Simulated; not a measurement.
# BaSn₂ (COD cell start) from one functional to the next

**What was measured.**

“BaSn2: A new, wide-gap, strong topological insulator”, 2016, arxiv:1607.05234 quotes, for a bulk crystal of BaSn2: lattice constant a 4.652 Å; lattice constant c 5.546 Å.

The comparison with the calculation stands at the end.

The compound was started in one structure type and brought to zero pressure at each level (plane-wave PAW code unnamed, Gaussian smearing of 0.05 eV, scalar-relativistic unless SOC, spin–orbit coupling, is named).

The start was a measured cell (COD).

The cell at PBEsol (neighbours within 15 % of each site's shortest distance, so a longer bond may be listed from one end only): It takes space group P-3m1 (No. 164, trigonal). Conventional cell: a = 4.682 Å, b = 4.682 Å, c = 5.421 Å, α = 90.00°, β = 90.00°, γ = 120.00°. Ba (site symmetry -3m) is surrounded by 6 Sn at 3.45 Å. Sn (site symmetry 3m) has 3 Sn at 2.93 Å as nearest neighbours.

| level | cutoff (eV) | k-mesh | final group | a (Å) | c (Å) | V (Å³/atom) | gap (eV) | B0 (GPa) | E_f (eV/atom) |
| --- | --- | --- | --- | --- | --- | --- | --- | --- | --- |
| PBEsol | 420 | 8×8×6 | P-3m1 | 4.682 | 5.421 | 34.31 | metal | 36 | -0.63 |

Q: Predict the results of PBE (420 eV, 8×8×6 mesh).

A: final group P-3m1, a (Å) 4.757, c (Å) 5.570, V (Å³/atom) 36.38, gap (eV) metal, B0 (GPa) 32, E_f (eV/atom) -0.63.

Volumes against PBE: PBEsol −5.7 %. PBEsol < PBE is the usual order of volumes: a stronger gradient correction lowers the energy of inhomogeneous, expanded densities and so lengthens the bonds (here 2.0 % in length from PBEsol to PBE, a third of the change in volume). Of these two, the larger cell is the softer: stretching the PBEsol crystal to the PBE volume along its own (Murnaghan) curve would take its modulus to B0 (V0/V)^B0′ = 36 × (34.31/36.38)^4.3 = 28 GPa, against 32 GPa found, so volume alone would soften it more than is found. The functionals agree on the formation energy within the error of about 0.01 to 0.02 eV/atom.

Measured a = 4.652 Å (quoted in “BaSn2: A new, wide-gap, strong topological insulator”, 2016, arxiv:1607.05234); the levels miss it by +0.6 % (PBEsol), +2.3 % (PBE). PBEsol comes closest. Measured c = 5.546 Å (quoted in “BaSn2: A new, wide-gap, strong topological insulator”, 2016, arxiv:1607.05234); the levels miss it by −2.3 % (PBEsol), +0.4 % (PBE). PBE comes closest. The calculated cells are static, while the measured one holds zero-point and thermal expansion, usually some tenths of a per cent in a lattice constant.

The PAW datasets are PBE ones. E_f is the formation energy from the elements run alike, at 0 K, without zero-point energy; it is good to about 0.01 eV/atom as a calculation.

All runs used the PAW datasets of the set soft_2.

Wall times with 3 atoms in the input, where recorded: PBEsol fixed-volume relaxation (4 runs), 7.1 to 8.4 s each on 4 threads; PBE fixed-volume relaxation (4 runs), 11 to 15 s each on 2 threads; PBEsol single point, 13 s on 4 threads; PBE single point, 28 s on 2 threads. They ran on Arm Neoverse V2 (where recorded). Launch command of the longest: `dft run input.yaml --threads 2 --pin off --max-ram 2662MiB --backend cpu --events-out ev --progress --plain --runs-dir out`. Each time covers all that its run computed. Some hosts were shared, so the times are rough. The program was a development build.
